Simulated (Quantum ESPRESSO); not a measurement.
# MnSe (F-43m) in Quantum ESPRESSO: notebook

Aim: see how the results for MnSe move with the level of theory and the settings. Levels: LDA, r2SCAN. Tasks: band structure.

Everything below comes from runs of Quantum ESPRESSO 7.5. Logs are shortened: lines on timing, memory, paths and dates and some standing lists are left out, and cuts for length are marked.

## 1. Starting point

It takes space group F-43m (No. 216, cubic). Conventional cell: a = 5.820 Å, b = 5.820 Å, c = 5.820 Å, α = 90.00°, β = 90.00°, γ = 90.00°. Se (site symmetry -43m) is surrounded by 4 Mn at 2.52 Å. Around Mn (site symmetry -43m) lie 4 Se at 2.52 Å.

## 2. Band structure, LDA, collinear spin, ferromagnetic start

pw.in

```
&CONTROL
  calculation = 'scf'
  prefix = 'pwscf'
  outdir = './tmp'
  pseudo_dir = './pseudo'
  tprnfor = .true.
  tstress = .true.
  disk_io = 'low'
/
&SYSTEM
  ibrav = 0
  nat = 2
  ntyp = 2
  ecutwfc = 45
  ecutrho = 360
  nbnd = 20
  occupations = 'smearing'
  smearing = 'fd'
  degauss = 0.00367493
  nspin = 2
  starting_magnetization(1) = 0
  starting_magnetization(2) = 0.2667
/
&ELECTRONS
  conv_thr = 4d-10
  electron_maxstep = 120
  mixing_beta = 0.3
/
ATOMIC_SPECIES
Se    78.9710 se_lda_v1.uspp.F.UPF
Mn    54.9380 mn_lda_v1.5.uspp.F.UPF
CELL_PARAMETERS angstrom
   0.0000000000    2.9100000000    2.9100000000
   2.9100000000    0.0000000000    2.9100000000
   2.9100000000    2.9100000000    0.0000000000
ATOMIC_POSITIONS crystal
Se     0.7500000000    0.7500000000    0.7500000000
Mn     0.0000000000    0.0000000000    0.0000000000
K_POINTS automatic
8 8 8 0 0 0
```

bands.in

```
&CONTROL
  calculation = 'bands'
  prefix = 'pwscf'
  outdir = './tmp'
  pseudo_dir = './pseudo'
  disk_io = 'low'
  verbosity = 'high'
/
&SYSTEM
  ibrav = 0
  nat = 2
  ntyp = 2
  ecutwfc = 45
  ecutrho = 360
  nbnd = 20
  occupations = 'smearing'
  smearing = 'fd'
  degauss = 0.00367493
  nspin = 2
  starting_magnetization(1) = 0
  starting_magnetization(2) = 0.2667
/
&ELECTRONS
  conv_thr = 1d-08
  electron_maxstep = 120
  mixing_beta = 0.3
  diago_full_acc = .true.
  startingwfc = 'random'
/
ATOMIC_SPECIES
Se    78.9710 se_lda_v1.uspp.F.UPF
Mn    54.9380 mn_lda_v1.5.uspp.F.UPF
CELL_PARAMETERS angstrom
   0.0000000000    2.9100000000    2.9100000000
   2.9100000000    0.0000000000    2.9100000000
   2.9100000000    2.9100000000    0.0000000000
ATOMIC_POSITIONS crystal
Se     0.7500000000    0.7500000000    0.7500000000
Mn     0.0000000000    0.0000000000    0.0000000000
K_POINTS crystal
60
 0.0000000000  0.0000000000  0.0000000000 1
 0.0625000000  0.0000000000  0.0625000000 1
 0.1250000000  0.0000000000  0.1250000000 1
 0.1875000000  0.0000000000  0.1875000000 1
 0.2500000000  0.0000000000  0.2500000000 1
 0.3125000000  0.0000000000  0.3125000000 1
 0.3750000000  0.0000000000  0.3750000000 1
 0.4375000000  0.0000000000  0.4375000000 1
 0.5000000000  0.0000000000  0.5000000000 1
 0.5000000000  0.0625000000  0.5625000000 1
 0.5000000000  0.1250000000  0.6250000000 1
 0.5000000000  0.1875000000  0.6875000000 1
 0.5000000000  0.2500000000  0.7500000000 1
 0.4375000000  0.3125000000  0.7500000000 1
 0.3750000000  0.3750000000  0.7500000000 1
 0.3375000000  0.3375000000  0.6750000000 1
 0.3000000000  0.3000000000  0.6000000000 1
 0.2625000000  0.2625000000  0.5250000000 1
 0.2250000000  0.2250000000  0.4500000000 1
 0.1875000000  0.1875000000  0.3750000000 1
 0.1500000000  0.1500000000  0.3000000000 1
 0.1125000000  0.1125000000  0.2250000000 1
 0.0750000000  0.0750000000  0.1500000000 1
 0.0375000000  0.0375000000  0.0750000000 1
 0.0000000000  0.0000000000  0.0000000000 1
 0.0625000000  0.0625000000  0.0625000000 1
 0.1250000000  0.1250000000  0.1250000000 1
 0.1875000000  0.1875000000  0.1875000000 1
 0.2500000000  0.2500000000  0.2500000000 1
 0.3125000000  0.3125000000  0.3125000000 1
 0.3750000000  0.3750000000  0.3750000000 1
 0.4375000000  0.4375000000  0.4375000000 1
 0.5000000000  0.5000000000  0.5000000000 1
 0.5250000000  0.4500000000  0.5250000000 1
 0.5500000000  0.4000000000  0.5500000000 1
 0.5750000000  0.3500000000  0.5750000000 1
 0.6000000000  0.3000000000  0.6000000000 1
 0.6250000000  0.2500000000  0.6250000000 1
 0.5833333333  0.2500000000  0.6666666667 1
 0.5416666667  0.2500000000  0.7083333333 1
 0.5000000000  0.2500000000  0.7500000000 1
 0.5000000000  0.2857142857  0.7142857143 1
 0.5000000000  0.3214285714  0.6785714286 1
 0.5000000000  0.3571428571  0.6428571429 1
 0.5000000000  0.3928571429  0.6071428571 1
 0.5000000000  0.4285714286  0.5714285714 1
 0.5000000000  0.4642857143  0.5357142857 1
 0.5000000000  0.5000000000  0.5000000000 1
 0.4821428571  0.4821428571  0.5357142857 1
 0.4642857143  0.4642857143  0.5714285714 1
 0.4464285714  0.4464285714  0.6071428571 1
 0.4285714286  0.4285714286  0.6428571429 1
 0.4107142857  0.4107142857  0.6785714286 1
 0.3928571429  0.3928571429  0.7142857143 1
 0.3750000000  0.3750000000  0.7500000000 1
 0.6250000000  0.2500000000  0.6250000000 1
 0.5937500000  0.1875000000  0.5937500000 1
 0.5625000000  0.1250000000  0.5625000000 1
 0.5312500000  0.0625000000  0.5312500000 1
 0.5000000000  0.0000000000  0.5000000000 1
```

Potentials or basis: GBRV 1.5 LDA.

The run is started by

```bash
OMP_NUM_THREADS=1 mpirun -n 2 pw.x -nk 2 -in pw.in > pw.out
OMP_NUM_THREADS=1 mpirun -n 2 pw.x -nk 2 -in bands.in > bands.out
```

pw.out:

```text
This program is part of the open-source Quantum ESPRESSO suite
     for quantum simulation of materials; please cite
[... 13 lines left out ...]
     --------------------
     sticks:   dense  smooth     PW     G-vecs:    dense   smooth      PW
     Sum        1507     745    235                38421    13539    2277

     Using Slab Decomposition

     bravais-lattice index     =            0
     lattice parameter (alat)  =       7.7769  a.u.
     unit-cell volume          =     332.5872 (a.u.)^3
     number of atoms/cell      =            2
     number of atomic types    =            2
     number of electrons       =        21.00
     number of Kohn-Sham states=           20
     kinetic-energy cutoff     =      45.0000  Ry
     charge density cutoff     =     360.0000  Ry
     scf convergence threshold =      4.0E-10
     mixing beta               =       0.3000
     number of iterations used =            8  plain     mixing
     Exchange-correlation=  SLA  PZ   NOGX NOGC
                           (   1   1   0   0   0   0   0)

     celldm(1)=   7.776906  celldm(2)=   0.000000  celldm(3)=   0.000000
     celldm(4)=   0.000000  celldm(5)=   0.000000  celldm(6)=   0.000000

     crystal axes: (cart. coord. in units of alat)
               a(1) = (   0.000000   0.707107   0.707107 )
               a(2) = (   0.707107   0.000000   0.707107 )
               a(3) = (   0.707107   0.707107   0.000000 )

     reciprocal axes: (cart. coord. in units 2 pi/alat)
               b(1) = ( -0.707107  0.707107  0.707107 )
               b(2) = (  0.707107 -0.707107  0.707107 )
               b(3) = (  0.707107  0.707107 -0.707107 )

     PseudoPot. # 1 for Se read from file:
     se_lda_v1.uspp.F.UPF
     Pseudo is Ultrasoft + core correction, Zval =  6.0
     Generated by new atomic code, or converted to UPF format
     Using radial grid of  877 points,  6 beta functions with:
                l(1) =   0
                l(2) =   0
                l(3) =   1
                l(4) =   1
                l(5) =   2
                l(6) =   2
     Q(r) pseudized with  8 coefficients,  rinner =    1.300   1.300   1.300
                                                       1.300   1.300

     PseudoPot. # 2 for Mn read from file:
     mn_lda_v1.5.uspp.F.UPF
     Pseudo is Ultrasoft + core correction, Zval = 15.0
     Generated by new atomic code, or converted to UPF format
     Using radial grid of  859 points,  6 beta functions with:
                l(1) =   0
                l(2) =   0
                l(3) =   1
                l(4) =   1
                l(5) =   2
                l(6) =   2
     Q(r) pseudized with  8 coefficients,  rinner =    0.950   0.950   0.950
                                                       0.950   0.950

     atomic species   valence    mass     pseudopotential
     Se                6.00    78.97100     Se( 1.00)
     Mn               15.00    54.93800     Mn( 1.00)

     Starting magnetic structure
     atomic species   magnetization
     Se              0.000
     Mn              0.267

     24 Sym. Ops. (no inversion) found

   Cartesian axes

     site n.     atom                  positions (alat units)
         1        Se     tau(   1) = (   1.0606602   1.0606602   1.0606602  )
         2        Mn     tau(   2) = (   0.0000000   0.0000000   0.0000000  )

     number of k points=    29  Fermi-Dirac smearing, width (Ry)=  0.0037
                       cart. coord. in units 2pi/alat
        k(    1) = (   0.0000000   0.0000000   0.0000000), wk =   0.0019531
        k(    2) = (   0.0883883   0.0883883  -0.0883883), wk =   0.0156250
        k(    3) = (   0.1767767   0.1767767  -0.1767767), wk =   0.0156250
        k(    4) = (   0.2651650   0.2651650  -0.2651650), wk =   0.0156250
        k(    5) = (  -0.3535534  -0.3535534   0.3535534), wk =   0.0078125
        k(    6) = (   0.1767767   0.0000000   0.0000000), wk =   0.0117188
[... 21 lines left out ...]
        k(   28) = (  -0.7071068   0.1767767  -0.0000000), wk =   0.0234375
        k(   29) = (  -0.7071068   0.3535534   0.0000000), wk =   0.0117188

     Dense  grid:    38421 G-vectors     FFT dimensions: (  48,  48,  48)

     Smooth grid:    13539 G-vectors     FFT dimensions: (  36,  36,  36)

     Check: negative core charge=   -0.000007
     Generating pointlists ...
     new r_m :   0.2526 (alat units)  1.9645 (a.u.) for type    1
     new r_m :   0.2526 (alat units)  1.9645 (a.u.) for type    2

     Initial potential from superposition of free atoms

     starting charge      20.4999, renormalised to      21.0000
     Starting wfcs are   17 randomized atomic wfcs +    3 random wfcs

     Self-consistent Calculation

     iteration #  1     ecut=    45.00 Ry     beta= 0.30
     Davidson diagonalization with overlap
     ethr =  1.00E-02,  avg # of iterations =  6.1

     total energy              =    -254.15929599 Ry
     estimated scf accuracy    <       0.75986009 Ry

     total magnetization       =     4.34 Bohr mag/cell
     absolute magnetization    =     4.34 Bohr mag/cell
[... 129 lines left out ...]
     iteration # 13     ecut=    45.00 Ry     beta= 0.30
     Davidson diagonalization with overlap
     ethr =  1.91E-12,  avg # of iterations =  3.0

     negative rho (up, down):  0.000E+00 1.753E-04

     Magnetic moment per site  (integrated on atomic sphere of radius R)
     atom   1 (R=0.253)  charge=  3.8489  magn=  0.0924
     atom   2 (R=0.253)  charge= 13.1258  magn=  4.1095

     End of self-consistent calculation

 ------ SPIN UP ------------

          k = 0.0000 0.0000 0.0000 (  1687 PWs)   bands (ev):

   -74.4911 -43.5887 -43.5887 -43.5887  -7.2895   2.1734   2.1734   2.1734
     3.6586   3.6586   7.1343   7.1343   7.1343   7.3139  12.2014  12.2014
    12.2014  16.9980  17.4196  17.4196

          k = 0.0884 0.0884-0.0884 (  1714 PWs)   bands (ev):

   -74.4911 -43.5891 -43.5888 -43.5888  -7.2097   2.0172   2.2069   2.2069
     3.6514   3.6514   6.0914   6.9695   6.9695   8.2726  12.0975  12.4410
    12.4410  16.4924  16.4924  17.1260
[... 103 lines left out ...]
          k = 0.0000-0.5303 0.5303 (  1682 PWs)   bands (ev):

   -74.4910 -43.5906 -43.5899 -43.5894  -6.5071   1.4373   2.2828   2.6219
     3.5041   3.7322   4.0352   4.4940   5.1570  10.0223  11.9976  14.6624
    15.0746  15.3732  17.9723  20.8059

          k =-0.7071 0.0000 0.0000 (  1692 PWs)   bands (ev):

   -74.4910 -43.5909 -43.5896 -43.5896  -6.4920   1.0625   2.7477   2.7477
     3.6671   3.8226   4.0580   4.6695   4.6695   9.1748  10.5969  15.8883
    17.0917  17.0917  18.7826  19.9383

          k = 0.3536 0.1768 0.0000 (  1696 PWs)   bands (ev):

   -74.4910 -43.5900 -43.5893 -43.5891  -6.8509   1.5270   2.2895   2.3849
     3.5679   3.7407   4.8972   5.4128   6.1823  10.1412  11.4475  12.5987
    13.9348  15.2288  17.9928  19.4220
[... 25 lines left out ...]
          k = 0.0000-0.3536 0.5303 (  1702 PWs)   bands (ev):

   -74.4910 -43.5905 -43.5899 -43.5894  -6.5508   1.7121   1.9049   2.5983
     3.5842   3.6792   4.2462   4.3733   5.3888  11.1345  11.8802  12.8748
    14.7625  16.0192  17.5117  20.6659

          k =-0.7071 0.1768-0.0000 (  1694 PWs)   bands (ev):

   -74.4910 -43.5908 -43.5897 -43.5896  -6.4905   1.2651   2.4660   2.7557
     3.7176   3.7290   3.9147   4.4350   4.8781   9.9524  11.2505  14.9067
    14.9775  17.2922  19.4768  19.5146

          k =-0.7071 0.3536 0.0000 (  1708 PWs)   bands (ev):

   -74.4910 -43.5905 -43.5900 -43.5896  -6.4890   1.8112   1.8174   2.7640
     3.6339   3.8139   3.8939   4.1782   4.9941  11.3357  12.4320  12.8571
    13.6008  17.4996  19.0347  19.8458

 ------ SPIN DOWN ----------

          k = 0.0000 0.0000 0.0000 (  1687 PWs)   bands (ev):

   -69.9743 -39.2093 -39.2093 -39.2093  -7.0264   3.7518   3.7518   3.7518
     7.2609   7.2609   8.0380   9.5843   9.5843   9.5843  13.0813  13.0813
    13.0813  17.8086  18.3776  18.3776

          k = 0.0884 0.0884-0.0884 (  1714 PWs)   bands (ev):

   -69.9743 -39.2098 -39.2094 -39.2094  -6.9503   3.3598   3.7649   3.7649
     7.2348   7.2348   8.3544   9.3989   9.4440   9.4440  12.9476  13.3308
    13.3308  17.4115  17.4115  17.8105
[... 103 lines left out ...]
          k = 0.0000-0.5303 0.5303 (  1682 PWs)   bands (ev):

   -69.9741 -39.2122 -39.2110 -39.2103  -6.2833   2.1919   2.8972   3.7439
     6.6127   7.3194   7.3473   7.9441   8.1077  11.3311  13.0261  15.2959
    15.8491  16.2892  18.8453  21.4191

          k =-0.7071 0.0000 0.0000 (  1692 PWs)   bands (ev):

   -69.9741 -39.2126 -39.2105 -39.2105  -6.2694   1.8055   3.6779   3.6779
     6.5259   7.2416   7.5867   7.7292   7.7292  10.6995  11.9890  16.4285
    17.9559  17.9559  19.1144  20.5340

          k = 0.3536 0.1768 0.0000 (  1696 PWs)   bands (ev):

   -69.9742 -39.2113 -39.2101 -39.2098  -6.6091   2.4204   3.5179   3.7822
     6.9588   7.3949   7.9169   8.2751   8.8508  10.8760  12.5134  13.4236
    14.8165  16.1162  18.8190  20.0552
[... 25 lines left out ...]
          k = 0.0000-0.3536 0.5303 (  1702 PWs)   bands (ev):

   -69.9741 -39.2120 -39.2111 -39.2102  -6.3246   2.3654   2.7621   3.7074
     6.7630   7.1396   7.5231   7.8945   8.3876  12.2260  12.7789  13.7390
    15.4947  17.0282  18.2969  21.2106

          k =-0.7071 0.1768-0.0000 (  1694 PWs)   bands (ev):

   -69.9741 -39.2124 -39.2108 -39.2105  -6.2677   2.0097   3.3062   3.5976
     6.5383   7.1471   7.5265   7.7759   8.0689  11.2768  12.4740  15.6094
    15.6975  18.1928  20.0307  20.1334

          k =-0.7071 0.3536 0.0000 (  1708 PWs)   bands (ev):

   -69.9741 -39.2121 -39.2111 -39.2106  -6.2661   2.4898   2.6754   3.5220
     6.5489   7.0984   7.5210   7.8140   8.2790  12.4636  13.4876  13.7164
    14.3333  18.4860  19.6379  20.3954

     the Fermi energy is     6.5961 ev

!    total energy              =    -254.37078169 Ry
     estimated scf accuracy    <          6.6E-12 Ry
     smearing contrib. (-TS)   =      -0.00081963 Ry
     internal energy E=F+TS    =    -254.36996206 Ry

     The total energy is F=E-TS. E is the sum of the following terms:
     one-electron contribution =    -163.85003605 Ry
     hartree contribution      =      87.02131891 Ry
     xc contribution           =     -55.61249850 Ry
     ewald contribution        =    -121.92874642 Ry

     total magnetization       =     4.78 Bohr mag/cell
     absolute magnetization    =     4.78 Bohr mag/cell

     convergence has been achieved in  13 iterations

     negative rho (up, down):  0.000E+00 1.753E-04

     Forces acting on atoms (cartesian axes, Ry/au):

     atom    1 type  1   force =     0.00000000    0.00000000   -0.00000000
     atom    2 type  2   force =    -0.00000000   -0.00000000    0.00000000

     Total force =     0.000000     Total SCF correction =     0.000000

     Computing stress (Cartesian axis) and pressure

     negative rho (up, down):  0.000E+00 1.753E-04
          total   stress  (Ry/bohr**3)                   (kbar)     P=      -32.74
  -0.00022256   0.00000000  -0.00000000          -32.74        0.00       -0.00
  -0.00000000  -0.00022256  -0.00000000           -0.00      -32.74       -0.00
   0.00000000  -0.00000000  -0.00022256            0.00       -0.00      -32.74

=------------------------------------------------------------------------------=
   JOB DONE.
=------------------------------------------------------------------------------=
```

Run time: 3.5 min. Hardware: 2 MPI ranks of Intel Xeon at 2.50GHz (Skylake/Cascade Lake), shared host; peak memory 0.3 GiB.

Results:

| Property | Result |
| --- | --- |
| Free energy | -3460.8908 eV |
| Pressure | -3.3 GPa |
| Band gap on the k mesh | none (metal or under the smearing width) |
| Net moment | 4.78 μB per cell |
| Absolute moment | 4.78 μB per cell |
| Site moments | Se +0.09; Mn +4.11 μB |
| Valence electrons inside the program's atomic spheres | Se 3.85; Mn 13.13 |

Levels at the corners of the path, in eV from the Fermi level:
Spin up:
| point | band 11 | band 12 | band 13 | band 14 | band 15 | band 16 |
| --- | --- | --- | --- | --- | --- | --- |
| Γ | 0.54 | 0.54 | 0.54 | 0.72 | 5.61 | 5.61 |
| X | -2.54 | -1.93 | -1.93 | 2.58 | 4.00 | 9.29 |
| W | -2.70 | -2.42 | -1.60 | 4.74 | 5.84 | 6.26 |
| K | -2.56 | -2.10 | -1.44 | 3.43 | 5.40 | 8.07 |
| Γ | 0.54 | 0.54 | 0.54 | 0.72 | 5.61 | 5.61 |
| L | -2.69 | -0.51 | -0.51 | 2.59 | 6.09 | 6.09 |
| U | -2.56 | -2.10 | -1.44 | 3.43 | 5.40 | 8.07 |
| W | -2.70 | -2.42 | -1.60 | 4.74 | 5.84 | 6.26 |
| L | -2.69 | -0.51 | -0.51 | 2.59 | 6.09 | 6.09 |
| K | -2.56 | -2.10 | -1.44 | 3.43 | 5.40 | 8.07 |
| U | -2.56 | -2.10 | -1.44 | 3.43 | 5.40 | 8.07 |
| X | -2.54 | -1.93 | -1.93 | 2.58 | 4.00 | 9.29 |
Spin down:
```
point  band 6  band 7  band 8  band 9  band 10  band 11
    Γ   -2.84   -2.84   -2.84    0.66     0.66     1.44
    X   -4.79   -2.92   -2.92   -0.07     0.65     0.99
    W   -4.11   -3.92   -3.07   -0.05     0.50     0.92
    K   -4.40   -3.70   -2.85    0.02     0.72     0.75
    Γ   -2.84   -2.84   -2.84    0.66     0.66     1.44
    L   -4.88   -2.78   -2.78    0.72     0.77     0.77
    U   -4.40   -3.70   -2.85    0.02     0.72     0.75
    W   -4.11   -3.92   -3.07   -0.05     0.50     0.92
    L   -4.88   -2.78   -2.78    0.72     0.77     0.77
    K   -4.40   -3.70   -2.85    0.02     0.72     0.75
    U   -4.40   -3.70   -2.85    0.02     0.72     0.75
    X   -4.79   -2.92   -2.92   -0.07     0.65     0.99
```

Caveat: some levels on the path didn't converge; a cell with one magnetic atom can't hold antiferromagnetic order, which such compounds often take; semilocal functionals often make such compounds metallic where correlation or magnetic order opens a gap, which also shifts bond lengths. With open d or f shells a metallic result of LDA can be an artefact of self-interaction; +U or a hybrid may open a gap.

(Part 1 of 2 ends here.)
